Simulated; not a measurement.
**Which way does CsCl + KI ⇌ CsI + KCl run?**

Plane-wave DFT with scalar-relativistic PAW potentials, cutoff 500 eV, Γ-centred meshes chosen by cell and gap, Gaussian smearing with energies taken to zero width. Every cell was relaxed (cell and atoms) in a run of its own, within the symmetry of its start. Functional: r2SCAN.

Total energies hold large constants for each element; a whole number of eV per atom of each element is taken off below, which cancels in a balanced reaction.

| compound | lowest structure computed | structures tried | V (Å³/atom) | gap on mesh (eV) | E (eV per formula unit, common shift removed) |
| --- | --- | --- | --- | --- | --- |
| CsCl | Pm-3m | 3 | 35.44 | 5.91 | -3.9386 |
| KI | Fm-3m | 2 | 44.59 | 4.58 | -3.9214 |
| CsI | Pm-3m | 3 | 48.95 | 4.51 | -3.5080 |
| KCl | Fm-3m | 1 | 31.09 | 5.83 | -4.4731 |

Work out the reaction energy at 0 K.

ΔE = E(CsI) + E(KCl) − E(CsCl) − E(KI) = -0.121 eV, or -12 kJ per mole of reaction (-30 meV/atom). The right side is lower: Cs takes I and K takes Cl. The smaller cation ends with the smaller anion, the pairing that gives the greater sum of ionic lattice energies, which go as 1/(r₊ + r₋). All four are computed as solids; where they are solids at ordinary conditions entropy changes little. A lower structure that wasn't tried would shift the value, and mixed crystals may lie lower than either side.

Spin-orbit coupling is left out, which matters for the bands of heavy elements.

Cost: 4 timed runs behind this (r2SCAN cell relaxation; inputs of 2 atoms) took 16 to 47 s of wall time each, on one thread of Arm Neoverse V1 or Intel Xeon at 2.5 GHz (Skylake/Cascade Lake), where recorded. Launch command of the longest: `dft run input.yaml --threads 1 --pin off --max-ram 2560MiB --backend cpu --events-out ev --progress --plain --runs-dir out`. Some hosts were shared, so the times are rough. The program was a development build.
